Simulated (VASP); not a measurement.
Set up this calculation in VASP 6.6.1, as the native input.

```
Task                   : single point
Functional             : PBE
Dispersion             : D3(BJ)
Potentials or basis    : VASP PAW PBE potentials, release 64 (Tl_d, Cl)
Cutoff                 : 520 eV
k mesh                 : 8 × 8 × 8
Occupations            : gaussian, width 0.05 eV
Spin                   : no spin polarisation
Dipole correction      : no
Further INCAR settings : ALGO = Normal; EDIFF = 1e-07; NBANDS = 17
```

The structure of TlCl lies in POSCAR:

```
TlCl
1.0
    3.7189800000      0.0000000000      0.0000000000
    0.0000000000      3.8340000000      0.0000000000
    0.0000000000      0.0000000000      3.8340000000
Tl Cl
1 1
Direct
    0.0000000000      0.0000000000      0.0000000000
    0.5000000000      0.5000000000      0.5000000000
```

The cell isn't the ideal one: strain -0.0300 x Voigt [1, 0, 0, 0, 0, 0], atoms carried along.

One way to write it, as run:

INCAR

```
SYSTEM = TlCl
PREC = Accurate
ENCUT = 520
EDIFF = 1E-7
ISMEAR = 0
SIGMA = 0.05
LREAL = .False.
LASPH = .True.
NELM = 80
ALGO = Normal
ISIF = 2
LWAVE = .False.
LCHARG = .True.
GGA = PE
IVDW = 12
LELF = .True.
LVHAR = .True.
NBANDS = 17
```

KPOINTS

```
regular mesh
0
Gamma
  8 8 8
  0 0 0
```

Potentials or basis: VASP PAW PBE potentials, release 64 (Tl_d, Cl).

The run is started by

```bash
$ cat potpaw_PBE.64/Tl_d/POTCAR potpaw_PBE.64/Cl/POTCAR > POTCAR
$ mpirun -np 1 vasp_std > vasp.out
```

It gave:

The pressure is 0.7 GPa, the band gap on the k mesh is 1.86 eV, indirect (least direct gap 1.90 eV) and the dispersion energy per atom is -0.262 eV.

Caveat: spin-orbit coupling is left out, which as a rule narrows the gap of such compounds by several tenths of an eV.

It took 27 s on 1 thread of AMD EPYC 9R45 96-Core Processor (Zen 5), with other jobs on the host, peak memory 0.19 GiB.
